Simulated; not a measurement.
# BaTiO3 (R3m): further runs

One crystal, BaTiO3, is run at these levels: PBE, PBEsol+U; tasks: band structure.

Everything below comes from runs of the program. Logs are shortened: lines on timing, memory, paths and dates and some standing lists are left out, and cuts for length are marked.

### Step 1. The structure

It takes space group R3m (No. 160, trigonal). The conventional cell has a = 5.655 Å, b = 5.655 Å, c = 6.955 Å, α = 90.00°, β = 90.00°, γ = 120.00°. Ba (site symmetry 3m) has 12 O at 2.79 to 2.89 Å as nearest neighbours. Around Ti (site symmetry 3m) lie 6 O at 1.87 to 2.14 Å. O (site symmetry m) has 2 Ti at 1.87 to 2.14 Å as nearest neighbours.

### Step 2. Band structure, PBE, spin-orbit coupling, no magnetisation

The input, input.yaml:

```yaml
crystal:
  lattice:
    - [2.8273666084, 1.6323808724, 2.3183934932]
    - [-2.8273666084, 1.6323808724, 2.3183934932]
    - [0.0, -3.2647617449, 2.3183934932]
  atoms:
    - { symbol: Ba, position: [0.0, 0.0, 0.0] }
    - { symbol: Ti, position: [0.4845, 0.4845, 0.4845] }
    - { symbol: O, position: [0.5086, 0.0175, 0.5086] }
    - { symbol: O, position: [0.0175, 0.5086, 0.5086] }
    - { symbol: O, position: [0.5086, 0.5086, 0.0175] }
hamiltonian:
  xc: pbe
  pseudopotentials: { kind: paw_fr }
magnetization:
  noncollinear: true
  spin_orbit: true
kpoints:
  mp_grid: { grid: [7, 7, 7] }
  band_path:
    path:
      - [[0.0, 0.0, 0.0], [0.5, 0.0, 0.0], [0.5, 0.4971712123, -0.4971712123]]
      - [[0.5028287877, 0.5, 0.4971712123], [0.5, 0.5, 0.5], [0.0, 0.0, 0.0], [0.4985856061, 0.0, -0.4985856061]]
      - [[0.5014143939, 0.4985856061, 0.0], [0.5, 0.5, 0.0], [0.5014143939, 0.5014143939, 0.4971712123], [0.5, 0.5, 0.5]]
      - [[0.5, 0.0, 0.0], [0.5028287877, 0.4985856061, 0.4985856061]]
    npoints: 14
scf:
  occupations: { method: fermi_dirac, width: 0.05 }
  n_extra_bands: 12
output:
  forces: true
  stress: true
  eigenvalues: true
  fatbands: true
```

Potentials or basis: built-in PAW.

Run with:

```console
dft run input.yaml --threads 2 --pin off --max-ram 5632MiB --backend cpu --events-out ev --progress --plain --runs-dir out
```

What it wrote:

```text
Warning: RAYON_NUM_THREADS=2 ignored (pool sized by the plan → 2); use --threads N
scf.n_extra_bands = 12 over 40 filled bands (N_el = 40.0): the run solves 52 bands
Engine: dft, aarch64-unknown-linux-gnu
Pseudopotentials: kind: paw_fr
Pseudopotential: Ba, paw_fr, valence charge 10, recommended cutoff 420 eV (normal), Ba.paw#standard-fr
Pseudopotential: Ti, paw_fr, valence charge 12, recommended cutoff 420 eV (normal), Ti.paw#standard-fr
Pseudopotential: O, paw_fr, valence charge 6, recommended cutoff 420 eV (normal), O.paw#standard-fr
Functional definition: PBE
  parameter kappa = 0.804
  parameter beta = 0.06672455060314922
  exchange = pbe_x(kappa = kappa, mu = beta*pi^2/3)
  correlation = pbe_c(beta = beta)
non-collinear run that drives no moment, with spin-orbit: no starting moment large enough to seed its density (crystal.atoms[].spin), no starting occupations that ask for one, no magnetisation constraint and no magnetic field, so the semilocal B_xc is pinned to zero
Crystal: 5 atoms, lattice volume = 64.201 Å³
Basis set: ecut = 420 eV, 1237 PW (Γ), exchange–correlation on 54×54×54 points (8 copies of the dense FFT grid, shifted against one another)
Bands: 52, of which v1, the nominal top of the filled ones, is band 40 counted from 1 (39 counted from 0)
Symmetry: 6 space group operations + 6 with time reversal
Magnetic group: BNS 160.66 (UNI 1296), of the structure as read, at distance tolerance 4.0e-5 Å
k-points: 44 of 343 (time reversal used)
Projection manifold: j_resolved (fully-relativistic pseudo-atomic orbitals)
Non-local potential: Ba, projectors of the file, l = 0: 3, l = 1: 4, l = 2: 4, l = 3: 4
Non-local potential: Ti, projectors of the file, l = 0: 3, l = 1: 4, l = 2: 6, l = 3: 2
Non-local potential: O, projectors of the file, l = 0: 2, l = 1: 4, l = 2: 2
PAW form: soft (Blöchl's): semilocal exchange-correlation on the pseudo side does not see the compensation charge
PAW one-centre angular grid: Ba, 194 points (default); XC on 64 Gauss nodes
PAW one-centre angular grid: Ti, 590 points (default); XC on 96 Gauss nodes
PAW one-centre angular grid: O, 110 points (default); XC on 64 Gauss nodes
Initial density: superposition of atomic densities (chi_scale 0.1, normalization cell, long waves kept (reshape's long-wave potential 0.00 eV rms))
[... 13 lines left out ...]
SCF 1 converged in 9 iterations: F = -10164.427062 eV  dr2 = 2.09e-8
NSCF: frozen V_eff on 130 k-points
SCF converged after 9 iterations
Magnetization: |M| = 0.0000 μB,  M = (+0.0000, +0.0000, +0.0000) μB
Absolute magnetization: 0.0000 μB (∫|m|)
  site 0: m = (+0.0000, +0.0000, +0.0000) μB, |m| = 0.0000 μB  (R = 1.15 Å)
  site 1: m = (+0.0000, +0.0000, +0.0000) μB, |m| = 0.0000 μB  (R = 0.77 Å)
  site 2: m = (+0.0000, +0.0000, +0.0000) μB, |m| = 0.0000 μB  (R = 0.77 Å)
  site 3: m = (+0.0000, +0.0000, +0.0000) μB, |m| = 0.0000 μB  (R = 0.77 Å)
  site 4: m = (+0.0000, +0.0000, +0.0000) μB, |m| = 0.0000 μB  (R = 0.77 Å)
Free energy (F): -10164.427062 eV
Harris-Foulkes:  -10164.427062 eV  (|F-HF|=7.28e-10)
Internal energy: -10164.427062 eV  (E = F + TS)
E sigma→0 (E₀):  -10164.427062 eV
Fermi energy:    11.460271 eV
--- Per-component energies (eV) ---
  E_band       = -139.979076
  E_kinetic    = 972.140027
  E_local      = -2119.979306  (includes V_loc(G=0)·N_el)
  E_nonlocal   = 203.928781
  E_hartree    = 830.254486
  E_xc         = -491.863808
  E_vxc        = -546.614533  (∫ρ·V_xc dr)
  E_paw        = -6749.700903  (= ΣΔE_a)
  E_vpaw       = -309.966325  (= ΣTr[D̂ρ^β])
  E_aug_tail   = 0.007345  (compensation charges beyond the density's cutoff)
  E_ewald      = -2809.213684
  E_smearing   = -0.000000  (= −TS)
  E_closure    = -0.000000  (closes the sum)
  Σ components = -10164.427062   (vs F -10164.427062, Δ=0.00e0)
--- Forces (eV/Å), atoms counted from 1 ---
  atom   1  Ba    -0.00000000     0.00000000    -0.13558169
  atom   2  Ti     0.00000000    -0.00000000     0.13837799
  atom   3  O      0.10705132    -0.06180611    -0.00091867
  atom   4  O     -0.10705132    -0.06180611    -0.00091867
  atom   5  O      0.00000000     0.12361221    -0.00091867
  max |Σ_I F_I| component: 4.03e-5 eV/Å
--- Stress (GPa, compression-positive) ---
        5.101613      -0.000000       0.000000
       -0.000000       5.101613       0.000000
        0.000000       0.000000       4.919014
  P = ⅓ Tr σ = 5.0407 GPa (50.407 kbar)
--- Band table (eV; the first three rows and the last of 44) ---
  k-point 0: bands = ["-45.9604", "-45.9604", "-22.6709", "-22.6709", "-22.0183", "-22.0183", "-22.0147", "-22.0147", "-14.3626", "-14.3626", "-6.5404", "-6.5404", "-5.8815", "-5.8815", "-5.8788", "-5.8788", "-0.9166", "-0.9166", "0.9909", "0.9909", "0.9932", "0.9932", "7.9173", "7.9173", "8.1343", "8.1343", "8.1355", "8.1355", "8.9109", "8.9109", "8.9201", "8.9201", "9.1490", "9.1490", "9.7132", "9.7132", "9.8632", "9.8632", "9.9196", "9.9196", "12.6606", "12.6606", "12.6723", "12.6723", "12.8163", "12.8163", "14.7873", "14.7873", "14.7889", "14.7889", "15.4241", "15.4241"]
  k-point 1: bands = ["-45.9602", "-45.9602", "-22.6741", "-22.6735", "-22.0239", "-22.0234", "-22.0157", "-22.0155", "-14.3403", "-14.3402", "-6.5557", "-6.5533", "-5.8748", "-5.8742", "-5.8657", "-5.8628", "-0.8759", "-0.8731", "1.0264", "1.0268", "1.0527", "1.0600", "7.6787", "7.7042", "7.9575", "7.9816", "8.0727", "8.0746", "8.7010", "8.7019", "8.7340", "8.7352", "9.0250", "9.0315", "9.3780", "9.4501", "9.7332", "9.7893", "9.8393", "9.8546", "12.6968", "12.7081", "12.9533", "12.9616", "12.9750", "12.9865", "14.7843", "14.7868", "15.2689", "15.2743", "15.7829", "15.7843"]
  k-point 2: bands = ["-45.9598", "-45.9598", "-22.6807", "-22.6800", "-22.0387", "-22.0379", "-22.0150", "-22.0149", "-14.2893", "-14.2892", "-6.6501", "-6.6475", "-5.8603", "-5.8602", "-5.7559", "-5.7519", "-0.7856", "-0.7815", "1.1078", "1.1081", "1.1979", "1.2080", "6.9927", "7.0004", "7.7845", "7.7887", "7.8535", "7.8562", "8.3645", "8.3834", "8.4436", "8.4635", "8.7678", "8.7690", "8.9258", "8.9295", "9.5119", "9.5439", "9.6051", "9.6123", "12.7664", "12.7704", "13.5008", "13.5101", "13.5974", "13.6053", "14.7744", "14.7789", "16.0038", "16.0087", "16.6032", "16.6057"]
  k-point 43: bands = ["-45.9579", "-45.9579", "-22.7118", "-22.7110", "-22.0645", "-22.0644", "-22.0610", "-22.0601", "-14.1075", "-14.1075", "-5.7588", "-5.7573", "-5.6891", "-5.6881", "-5.6686", "-5.6683", "-1.4020", "-1.3743", "0.2696", "0.2696", "0.3344", "0.3647", "6.0412", "6.0417", "6.6742", "6.6743", "6.6879", "6.6889", "7.5379", "7.5723", "7.9276", "7.9643", "8.0708", "8.0788", "10.0811", "10.0858", "10.0987", "10.0995", "10.1591", "10.1654", "14.5190", "14.5213", "14.6702", "14.6710", "14.6779", "14.6781", "17.0288", "17.0560", "17.1088", "17.1197", "17.4895", "17.5316"]
```

It took 86 s on 2 threads of Arm Neoverse V1, shared host; peak memory 0.74 GiB.

What came out:

* Free energy: -10164.4271 eV
* Pressure: 5.0 GPa
* Largest force: 0.138 eV/Å
* Band gap on the k mesh: 2.49 eV, indirect (least direct gap 2.74 eV)
* Band gap along the path: 2.43 eV, indirect (least direct gap 2.72 eV)

Forces in eV/Å, atoms in the order of the input:
```
Ba   0.000  0.000 -0.136
Ti   0.000  0.000  0.138
O    0.107 -0.062 -0.001
O   -0.107 -0.062 -0.001
O    0.000  0.124 -0.001
```

Levels at the corners of the path, in eV from the valence-band top:
| point | band 37 | band 38 | band 39 | band 40 | band 41 | band 42 | band 43 | band 44 |
| --- | --- | --- | --- | --- | --- | --- | --- | --- |
| Γ | -0.37 | -0.37 | -0.32 | -0.32 | 2.43 | 2.43 | 2.44 | 2.44 |
| L | -0.92 | -0.92 | -0.79 | -0.79 | 2.58 | 2.58 | 3.83 | 3.83 |
| B1 | -0.01 | -0.01 | 0.00 | 0.00 | 4.38 | 4.38 | 4.52 | 4.52 |
| B | -0.01 | -0.01 | 0.00 | 0.00 | 4.38 | 4.38 | 4.52 | 4.52 |
| Z | -0.01 | -0.01 | 0.00 | 0.00 | 4.38 | 4.38 | 4.52 | 4.52 |
| Γ | -0.37 | -0.37 | -0.32 | -0.32 | 2.43 | 2.43 | 2.44 | 2.44 |
| X | -0.76 | -0.76 | -0.06 | -0.06 | 3.90 | 3.90 | 3.92 | 3.92 |
| Q | -0.76 | -0.76 | -0.06 | -0.06 | 3.90 | 3.90 | 3.92 | 3.92 |
| F | -0.76 | -0.76 | -0.06 | -0.06 | 3.90 | 3.90 | 3.92 | 3.92 |
| P1 | -0.01 | -0.01 | 0.00 | 0.00 | 4.38 | 4.38 | 4.52 | 4.52 |
| Z | -0.01 | -0.01 | 0.00 | 0.00 | 4.38 | 4.38 | 4.52 | 4.52 |
| L | -0.92 | -0.92 | -0.79 | -0.79 | 2.58 | 2.58 | 3.83 | 3.83 |
| P | -0.01 | -0.01 | 0.00 | 0.00 | 4.38 | 4.38 | 4.52 | 4.52 |

Caveat: the k mesh misses the band edges, so the gap on the mesh is wider than the one along the path; the pressure holds a Pulay correction of +0.5 GPa for the finite cutoff.

### Step 3. Band structure, PBEsol+U

input.yaml: that of step 2 with these lines changed.

```diff
@@ -12,7 +12,5 @@
 hamiltonian:
-  xc: pbe
-  pseudopotentials: { kind: paw_fr }
-magnetization:
-  noncollinear: true
-  spin_orbit: true
+  xc: pbesol
+  pseudopotentials: { kind: paw }
+  hubbard: { sites: [{ species: Ti, l: d, u_eff: 1.0 }] }
 kpoints:
@@ -33,2 +31,2 @@
   eigenvalues: true
-  fatbands: true
+  fatbands: false
```

Potentials or basis: built-in PAW.

Run with:

```console
dft run input.yaml --threads 2 --pin off --max-ram 5632MiB --backend cpu --events-out ev --progress --plain --runs-dir out
```

What it wrote:

```text
Warning: RAYON_NUM_THREADS=2 ignored (pool sized by the plan → 2); use --threads N
Ba: projections on atomic orbitals take those of the free atom [Kr 4d10] 5s2 5p6 6s2, of charge +0.00 (hamiltonian.pseudopotentials.projection_atoms); the dataset's partial waves leave at most 9.7e-6 of an orbital's norm unspanned inside its sphere
Ti: projections on atomic orbitals take those of the free atom [Ne] 3s2 3p6 3d2 4s2, of charge +0.00 (hamiltonian.pseudopotentials.projection_atoms); the dataset's partial waves leave at most 4.1e-7 of an orbital's norm unspanned inside its sphere
[... 78 lines left out ...]
  k-point 0: bands = ["-46.0660", "-22.4384", "-22.4384", "-22.4332", "-14.4639", "-6.5842", "-5.8766", "-5.8766", "0.3415", "0.3415", "0.3442", "7.9053", "7.9058", "7.9058", "8.7958", "8.7958", "9.0236", "9.6422", "9.7640", "9.7640", "12.6057", "12.6057", "12.7531", "14.6677", "14.6677", "15.1736", "15.1736", "17.3639", "18.7544", "18.7544", "18.7714", "21.2766"]
  k-point 1: bands = ["-46.0658", "-22.4471", "-22.4380", "-22.4341", "-14.4412", "-6.5974", "-5.8703", "-5.8646", "0.3733", "0.3754", "0.4242", "7.5595", "7.8459", "7.8555", "8.5826", "8.6122", "8.8984", "9.3028", "9.6720", "9.7074", "12.6416", "12.9064", "12.9069", "14.6669", "15.1490", "15.5424", "15.5536", "17.8576", "18.6958", "18.9711", "18.9757", "21.2725"]
  k-point 2: bands = ["-46.0654", "-22.4687", "-22.4371", "-22.4334", "-14.3892", "-6.6876", "-5.8563", "-5.7642", "0.4470", "0.4510", "0.6047", "6.8414", "7.6493", "7.6651", "8.2629", "8.3209", "8.6335", "8.7930", "9.4257", "9.4783", "12.7085", "13.4481", "13.5363", "14.6600", "15.8751", "16.3842", "16.5200", "18.5542", "19.0869", "19.4516", "19.4874", "21.1492"]
  k-point 43: bands = ["-46.0635", "-22.4821", "-22.4819", "-22.4764", "-14.2034", "-5.7782", "-5.7016", "-5.6931", "-0.3190", "-0.3187", "-0.2043", "5.8323", "6.5470", "6.5601", "7.6217", "7.8039", "7.8501", "9.9815", "9.9876", "10.0573", "14.4530", "14.6021", "14.6033", "16.8452", "16.9128", "17.2965", "18.1654", "18.2079", "20.0480", "20.0518", "20.8295", "21.1489"]
Occupation matrices written to <dir>
```

Run time: 16 s. Hardware: 2 threads of Arm Neoverse V1, shared host; peak memory 0.5 GiB.

What came out:

```
Free energy             : -10026.5767 eV
Pressure                : -0.9 GPa
Largest force           : 0.176 eV/Å
Band gap on the k mesh  : 2.54 eV, indirect (least direct gap 2.84 eV)
Band gap along the path : 2.48 eV, indirect (least direct gap 2.82 eV)
```

Forces on the atoms (eV/Å):
```
Ba   0.000  0.000 -0.150
Ti   0.000  0.000  0.176
O    0.089 -0.051 -0.009
O   -0.089 -0.051 -0.009
O    0.000  0.103 -0.009
```

Levels at the corners of the path, in eV from the valence-band top:
```tsv
point	band 16	band 17	band 18	band 19	band 20	band 21	band 22	band 23	band 24	band 25
Γ	-1.33	-1.11	-0.49	-0.37	-0.37	2.48	2.48	2.62	4.54	4.54
L	-2.08	-1.67	-1.61	-0.93	-0.81	2.63	3.88	3.97	4.50	6.19
B1	-2.31	-2.26	-0.02	-0.02	0.00	4.41	4.56	4.56	6.61	6.61
B	-2.31	-2.26	-0.02	-0.02	0.00	4.41	4.56	4.56	6.61	6.61
Z	-2.31	-2.26	-0.01	-0.01	0.00	4.41	4.56	4.56	6.61	6.61
Γ	-1.33	-1.11	-0.49	-0.37	-0.37	2.48	2.48	2.62	4.54	4.54
X	-2.67	-1.64	-0.87	-0.82	-0.05	3.96	3.96	4.28	5.09	7.85
Q	-2.67	-1.64	-0.87	-0.82	-0.05	3.96	3.96	4.28	5.09	7.85
F	-2.67	-1.64	-0.87	-0.82	-0.05	3.96	3.96	4.28	5.09	7.85
P1	-2.31	-2.26	-0.02	-0.02	0.00	4.41	4.56	4.56	6.61	6.61
Z	-2.31	-2.26	-0.01	-0.01	0.00	4.41	4.56	4.56	6.61	6.61
L	-2.08	-1.67	-1.61	-0.93	-0.81	2.63	3.88	3.97	4.50	6.19
P	-2.31	-2.26	-0.02	-0.02	0.00	4.41	4.56	4.56	6.61	6.61
```

Eigenvalues of the final occupation matrices:
```tsv
site	spin	trace	eigenvalues
site 1	1	1.19	0.20 0.20 0.20 0.29 0.29
```

Caveat: the k mesh misses the band edges, so the gap on the mesh is wider than the one along the path; the pressure holds a Pulay correction of +0.6 GPa for the finite cutoff; spin-orbit coupling is left out, which moves the levels of the heavy elements; the PAW data sets come from PBE, with cores solved anew for the run's functional, which leaves a small shift of forces and pressure.
